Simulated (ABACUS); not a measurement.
# Ta (Im-3m) in ABACUS: further runs, part 2 of 2

ABACUS 3.10.1.

### 5 Relaxation of cell and atoms, LDA

The input, INPUT:

```
INPUT_PARAMETERS
suffix              Ta
calculation         cell-relax
basis_type          lcao
pseudo_dir          ./
orbital_dir         ./
symmetry            1
dft_functional      pz
ecutwfc             132
pseudo_rcut         10
nspin               1
nbands              18
ks_solver           genelpa
smearing_method     fd
smearing_sigma      0.00367493
scf_thr             1e-07
scf_nmax            100
mixing_type         broyden
mixing_beta         0.7
cal_force           1
cal_stress          1
out_mul             1
relax_nmax          60
force_thr_ev        0.02
relax_method        cg
out_stru            1
stress_thr          0.2
```

The input, STRU:

```
ATOMIC_SPECIES
Ta 180.9479 Ta.upf

NUMERICAL_ORBITAL
Ta_confined-atom_7au_3s2p2d2f.orb

LATTICE_CONSTANT
5.4048073095

LATTICE_VECTORS
-0.5773502692 0.5773502692 0.5773502692
0.5773502692 -0.5773502692 0.5773502692
0.5773502692 0.5773502692 -0.5773502692

ATOMIC_POSITIONS
Cartesian

Ta
0.0
1
0.0000000000 0.0000000000 0.0000000000 1 1 1
```

The input, KPT:

```
K_POINTS
0
Gamma
10 10 10 0 0 0
```

Started as:

```sh
$ OMP_NUM_THREADS=1 mpirun -np 4 abacus > log
```

Hardware: 4 MPI ranks of Intel Xeon Platinum 8488C (Sapphire Rapids), shared host.

Results (log left out):

```
Free energy                            : -8820.7343 eV
Relaxed volume                         : 17.31 Å³/atom
Relaxed cell                           : a = 2.823 Å, b = 2.823 Å, c = 2.823 Å, α = 109.47°, β = 109.47°, γ = 109.47°
Space group after relaxing (to 0.05 Å) : Im-3m (No. 229)
Energy gained by relaxing              : 18.2 meV/atom
Ionic steps                            : 35
Pressure after relaxing                : 0.0 GPa
```

The path:
| step | energy change (eV) | largest force (eV/Å) | pressure (GPa) | volume (Å³) |
| --- | --- | --- | --- | --- |
| 1 | 0.0000 | 0.0000 | -8.30 | 18.01 |
| 2 | 0.1162 | 0.0000 | 26.84 | 15.60 |
| 3 | -0.0182 | 0.0000 | -0.45 | 17.35 |
| 4 | -0.0182 | 0.0000 | -0.03 | 17.31 |
| 5 | -0.0182 | 0.0000 | -0.03 | 17.31 |
| 6 | -0.0182 | 0.0000 | -0.03 | 17.31 |
| 7 | -0.0182 | 0.0000 | -0.03 | 17.31 |
| 8 | -0.0182 | 0.0000 | -0.03 | 17.31 |
| 9 | -0.0182 | 0.0000 | -0.03 | 17.31 |
| 10 | -0.0182 | 0.0000 | -0.03 | 17.31 |
| 11 | -0.0182 | 0.0000 | -0.03 | 17.31 |
| 12 | -0.0182 | 0.0000 | -0.03 | 17.31 |
| 13 | -0.0182 | 0.0000 | -0.03 | 17.31 |
| 14 | -0.0182 | 0.0000 | -0.03 | 17.31 |
| 15 | -0.0182 | 0.0000 | -0.03 | 17.31 |
| 16 | -0.0182 | 0.0000 | -0.03 | 17.31 |
| 17 | -0.0182 | 0.0000 | -0.03 | 17.31 |
| 18 | -0.0182 | 0.0000 | -0.03 | 17.31 |
| 19 | -0.0182 | 0.0000 | -0.03 | 17.31 |
| 20 | -0.0182 | 0.0000 | -0.03 | 17.31 |
| 21 | -0.0182 | 0.0000 | -0.03 | 17.31 |
| 22 | -0.0182 | 0.0000 | -0.03 | 17.31 |
| 23 | -0.0182 | 0.0000 | -0.03 | 17.31 |
| 24 | -0.0182 | 0.0000 | -0.02 | 17.31 |
| 25 | -0.0182 | 0.0000 | -0.02 | 17.31 |
| 26 | -0.0182 | 0.0000 | -0.02 | 17.31 |
| 27 | -0.0182 | 0.0000 | -0.02 | 17.31 |
| 28 | -0.0182 | 0.0000 | -0.02 | 17.31 |
| 29 | -0.0182 | 0.0000 | -0.02 | 17.31 |
| 30 | -0.0182 | 0.0000 | -0.02 | 17.31 |
| 31 | -0.0182 | 0.0000 | -0.02 | 17.31 |
| 32 | -0.0182 | 0.0000 | -0.02 | 17.31 |
| 33 | -0.0182 | 0.0000 | -0.02 | 17.31 |
| 34 | -0.0182 | 0.0000 | -0.02 | 17.31 |
| 35 | -0.0182 | 0.0000 | -0.02 | 17.31 |

Final structure:
```yaml
crystal:
  lattice:
    - [-1.62967, 1.62967, 1.62967]
    - [1.62967, -1.62967, 1.62967]
    - [1.62967, 1.62967, -1.62967]
  atoms:
    - { symbol: Ta, position: [0.00000, 0.00000, 0.00000] }
```

Caveat: the atomic orbitals were generated for these runs and aren't a published set; the basis of atomic orbitals isn't converged, which shifts pressures, moduli and gaps. LDA usually gives volumes a few per cent too small.

### 6 Single point, TASK

The input, run_abacus.py:

```python
"""ABACUS run from a structure file: ASE reads it, the script writes STRU, KPT and INPUT."""
import re
import subprocess
import spglib
from ase import Atoms
from ase.io import read
from ase.units import Bohr

atoms = read("Ta.cif")
cell, frac, numbers = spglib.standardize_cell((atoms.cell[:], atoms.get_scaled_positions(), atoms.numbers), to_primitive=True, symprec=1e-4)
atoms = Atoms(numbers=numbers, cell=cell, scaled_positions=frac, pbc=True)  # the primitive cell
atoms = atoms[(-atoms.numbers).argsort(kind="stable")]  # ABACUS lists atoms element by element
pseudo = {'Ta': 'Ta_ONCV_PBE-1.2.upf'}
orbital = {}
magmoms = None
kmesh = [7, 7, 7]
params = {
    'suffix': 'Ta',
    'calculation': 'scf',
    'basis_type': 'pw',
    'pseudo_dir': './',
    'symmetry': 1,
    'dft_functional': 'MGGA_X_TASK+LDA_C_PW',
    'ecutwfc': 69,
    'pseudo_rcut': 10,
    'nspin': 1,
    'nbands': 24,
    'ks_solver': 'dav',
    'smearing_method': 'fd',
    'smearing_sigma': 0.00367493,
    'scf_thr': 1e-08,
    'scf_nmax': 100,
    'mixing_type': 'broyden',
    'mixing_beta': 0.7,
    'cal_force': 1,
    'cal_stress': 1,
    'mixing_tau': 1,
    'out_chg': 1,
    'kpar': 4,
}

symbols = atoms.get_chemical_symbols()
elements = list(dict.fromkeys(symbols))
lines = ["ATOMIC_SPECIES"] + [f"{e} {atoms.get_masses()[symbols.index(e)]:.4f} {pseudo[e]}" for e in elements]
if orbital:
    lines += ["", "NUMERICAL_ORBITAL"] + [orbital[e] for e in elements]
lines += ["", "LATTICE_CONSTANT", f"{1 / Bohr:.10f}", "", "LATTICE_VECTORS"]
lines += [" ".join(f"{x:.10f}" for x in v) for v in atoms.cell]
lines += ["", "ATOMIC_POSITIONS", "Direct"]
for e in elements:
    lines += ["", e, "0.0", str(symbols.count(e))]
    for i, p in enumerate(atoms.get_scaled_positions(wrap=False)):
        if symbols[i] == e:
            mag = "" if magmoms is None else " mag " + " ".join(str(x) for x in (magmoms[i] if isinstance(magmoms[i], list) else [magmoms[i]]))
            lines.append(" ".join(f"{x:.10f}" for x in p) + " 1 1 1" + mag)
open("STRU", "w").write("\n".join(lines) + "\n")
open("KPT", "w").write("K_POINTS\n0\nGamma\n%d %d %d 0 0 0\n" % tuple(kmesh))
open("INPUT", "w").write("INPUT_PARAMETERS\n" + "".join(f"{k:<20s}{v}\n" for k, v in params.items()))

done = subprocess.run(['mpirun', '-np', '4', 'abacus'])
if done.returncode:
    raise SystemExit(done.returncode)
log = open("OUT.Ta/running_scf.log").read()
print("final energy (eV):", re.findall(r"FINAL_ETOT_IS (\S+)", log))
```

The input, Ta.cif:

```cif
data_Ta
_cell_length_a 3.30256000
_cell_length_b 3.30256000
_cell_length_c 3.30256000
_cell_angle_alpha 90.00000000
_cell_angle_beta 90.00000000
_cell_angle_gamma 90.00000000
_space_group_name_H-M_alt 'Im-3m'
_space_group_name_Hall '-I 4 2 3'
_space_group_IT_number 229
loop_
_space_group_symop_operation_xyz
'x,y,z'
'-x,-y,-z'
'-y,x,z'
'y,-x,-z'
'-x,-y,z'
'x,y,-z'
'y,-x,z'
'-y,x,-z'
'x,-y,-z'
'-x,y,z'
'-y,-x,-z'
'y,x,z'
'-x,y,-z'
'x,-y,z'
'y,x,-z'
'-y,-x,z'
'z,x,y'
'-z,-x,-y'
'z,-y,x'
'-z,y,-x'
'z,-x,-y'
'-z,x,y'
'z,y,-x'
'-z,-y,x'
'-z,x,-y'
'z,-x,y'
'-z,-y,-x'
'z,y,x'
'-z,-x,y'
'z,x,-y'
'-z,y,x'
'z,-y,-x'
'y,z,x'
'-y,-z,-x'
'x,z,-y'
'-x,-z,y'
'-y,z,-x'
'y,-z,x'
'-x,z,y'
'x,-z,-y'
'-y,-z,x'
'y,z,-x'
'-x,-z,-y'
'x,z,y'
'y,-z,-x'
'-y,z,x'
'x,-z,y'
'-x,z,-y'
'x+1/2,y+1/2,z+1/2'
'-x+1/2,-y+1/2,-z+1/2'
'-y+1/2,x+1/2,z+1/2'
'y+1/2,-x+1/2,-z+1/2'
'-x+1/2,-y+1/2,z+1/2'
'x+1/2,y+1/2,-z+1/2'
'y+1/2,-x+1/2,z+1/2'
'-y+1/2,x+1/2,-z+1/2'
'x+1/2,-y+1/2,-z+1/2'
'-x+1/2,y+1/2,z+1/2'
'-y+1/2,-x+1/2,-z+1/2'
'y+1/2,x+1/2,z+1/2'
'-x+1/2,y+1/2,-z+1/2'
'x+1/2,-y+1/2,z+1/2'
'y+1/2,x+1/2,-z+1/2'
'-y+1/2,-x+1/2,z+1/2'
'z+1/2,x+1/2,y+1/2'
'-z+1/2,-x+1/2,-y+1/2'
'z+1/2,-y+1/2,x+1/2'
'-z+1/2,y+1/2,-x+1/2'
'z+1/2,-x+1/2,-y+1/2'
'-z+1/2,x+1/2,y+1/2'
'z+1/2,y+1/2,-x+1/2'
'-z+1/2,-y+1/2,x+1/2'
'-z+1/2,x+1/2,-y+1/2'
'z+1/2,-x+1/2,y+1/2'
'-z+1/2,-y+1/2,-x+1/2'
'z+1/2,y+1/2,x+1/2'
'-z+1/2,-x+1/2,y+1/2'
'z+1/2,x+1/2,-y+1/2'
'-z+1/2,y+1/2,x+1/2'
'z+1/2,-y+1/2,-x+1/2'
'y+1/2,z+1/2,x+1/2'
'-y+1/2,-z+1/2,-x+1/2'
'x+1/2,z+1/2,-y+1/2'
'-x+1/2,-z+1/2,y+1/2'
'-y+1/2,z+1/2,-x+1/2'
'y+1/2,-z+1/2,x+1/2'
'-x+1/2,z+1/2,y+1/2'
'x+1/2,-z+1/2,-y+1/2'
'-y+1/2,-z+1/2,x+1/2'
'y+1/2,z+1/2,-x+1/2'
'-x+1/2,-z+1/2,-y+1/2'
'x+1/2,z+1/2,y+1/2'
'y+1/2,-z+1/2,-x+1/2'
'-y+1/2,z+1/2,x+1/2'
'x+1/2,-z+1/2,y+1/2'
'-x+1/2,z+1/2,-y+1/2'
loop_
_atom_site_label
_atom_site_type_symbol
_atom_site_symmetry_multiplicity
_atom_site_Wyckoff_symbol
_atom_site_fract_x
_atom_site_fract_y
_atom_site_fract_z
_atom_site_occupancy
Ta1 Ta 2 a 0.0000000000 0.0000000000 0.0000000000 1
```

Potentials or basis: SG15 ONCV 1.2 PBE, plane waves.

Started as:

```sh
$ OMP_NUM_THREADS=1 python run_abacus.py > log
```

On 4 MPI ranks of Intel Xeon 6975P-C (Granite Rapids), shared host.

The run converged, but a check on its numbers failed (symmetry, net force, bounds or a known fault of this set-up), so they aren't taken as properties of the crystal.

Caveat: the k mesh is coarse (spacing up to 0.38 Å⁻¹), so the values aren't converged; the pressure on the cell as given is tens of GPa; the potentials were made for another functional, which shifts forces and pressure.

### 7 Overview

```csv
task,level,potentials or basis,cell,k mesh,SCF threshold on the density,eigensolver,orbital files,max steps of the relaxation,force threshold,gap on the mesh (eV),pressure (GPa)
single point,AM05,"PseudoDojo NC SR 0.5 PBE stringent, plane waves",as given,9 × 9 × 9,1e-08,dav,-,-,-,none,-5.8
single point,BLYP,"PseudoDojo NC SR 0.5 PBE stringent, DZP LCAO (the cutoffs set its grid)",as given,10 × 10 × 10,1e-07,genelpa,Ta Ta_confined-atom_7au_3s2p2d2f.orb,-,-,none,9.0
single point,LDA,"PseudoDojo NC SR 0.4.1 LDA stringent, DZP LCAO (the cutoffs set its grid)",as given,10 × 10 × 10,1e-07,genelpa,Ta Ta_confined-atom_7au_3s2p2d2f.orb,-,-,none,-8.3
relaxation of cell and atoms,LDA,"PseudoDojo NC SR 0.4.1 LDA stringent, DZP LCAO (the cutoffs set its grid)",relaxed,10 × 10 × 10,1e-07,genelpa,Ta Ta_confined-atom_7au_3s2p2d2f.orb,60,0.02 eV/Å,-,0.0
```

Alike in all rows: no spin polarisation; cutoff (eV) 1796; smearing fermi-dirac 0.05 eV.

Caveats: the atomic orbitals were generated for these runs and aren't a published set (some runs); the basis of atomic orbitals isn't converged, which shifts pressures, moduli and gaps (some runs); the potentials were made for another functional, which shifts forces and pressure (some runs).

Total energies depend on the potentials used, so only differences within one code and one set of settings carry meaning.
